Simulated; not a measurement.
**CrAuTe4 (CrTe4Au-type): a single-point run**

The task is a single-point run on CrAuTe4 (CrTe4Au-type). The structure is shown as the input types it.

Program: an electronic-structure code. Level of theory: Kohn-Sham DFT, with the functional, basis and potentials that each input names (as first typed). These are calculated values, not measurements.

3 further runs of the same task are left out: 3 that didn't finish. Runs told in other sessions of the task aren't counted.

## (1) The system as given

It takes space group P2/m (No. 10, monoclinic). Conventional cell: a = 5.563 Å, b = 4.071 Å, c = 7.574 Å, α = 90.00°, β = 90.24°, γ = 90.00°. Au (site symmetry 2/m) has 4 Te at 2.72 Å in its first shell of neighbours. Cr (site symmetry 2/m) is surrounded by 6 Te at 2.72 to 2.76 Å. Te (site symmetry m) is surrounded by 2 Au at 2.72 Å and 1 Cr at 2.72 Å. Te (site symmetry m) is surrounded by 2 Cr at 2.76 Å and 1 Te at 2.89 Å.

Coordinates:

```xyz
6
Lattice="5.5626 0.0000 0.0413 0.0000 4.0710 0.0000 -0.0879 0.0000 7.5730" Properties=species:S:1:pos:R:3 pbc="T T T"
Au    0.0000    0.0000    0.0000
Cr   -0.0440    2.0355    3.7865
Te    4.3453    2.0355    1.3719
Te    3.8747    0.0000    4.6998
Te    1.1294    2.0355    6.2424
Te    1.5999    0.0000    2.9145
```

## (2) The calculation

input.yaml reads:

```yaml
crystal:
  lattice:
    - [5.5626098762, 0.0, 0.0413104361]
    - [0.0, 4.0709531195, 0.0]
    - [-0.0879312246, 0.0, 7.5730321314]
  atoms:
    - { symbol: Au, position: [0.0, 0.0, 0.0] }
    - { symbol: Cr, position: [0.0, 0.5, 0.5], spin: 2.0 }
    - { symbol: Te, position: [0.7839501013, 0.5, 0.1768858529] }
    - { symbol: Te, position: [0.7063168085, 0.0, 0.6167458236] }
    - { symbol: Te, position: [0.2160498987, 0.5, 0.8231141471] }
    - { symbol: Te, position: [0.2936831915, 0.0, 0.3832541764] }
basis:
  ecutwfc: 420
  ecutrho_ratio: 4
kpoints:
  mp_grid: { grid: [6, 8, 4] }
hamiltonian:
  xc: pbe
  hubbard: { sites: [{ species: Cr, l: d, u_eff: 20.0 }] }
scf:
  occupations: { method: gaussian, width: 0.05 }
  max_iter: 60
output:
  forces: true
  stress: true
magnetization:
  spin_polarized: true
```

The run is started by

```
dft run input.yaml --threads 4 --pin off --max-ram 7168MiB --backend cpu --events-out ev --progress --plain --runs-dir out
```

What happens when this is run?

The run converged and reported no error, with warnings (filled band counts differ across k points). It gives a largest force of 2.1 eV/Å, which is large; a structure far from rest gives such values too, whatever the setting.

Look at the input: hamiltonian.hubbard.sites is [{species: Cr, l: d, u_eff: 20.0}]. The Hubbard parameter is far from any physical value.

To check: delete hamiltonian.hubbard.sites.

Time and hardware: of two timed runs behind this (inputs of 6 atoms), the shorter took 38 s of wall time and the longer 2.1 min, on 4 threads of Arm Neoverse V2. The hosts were shared with other jobs. The program was a development build.
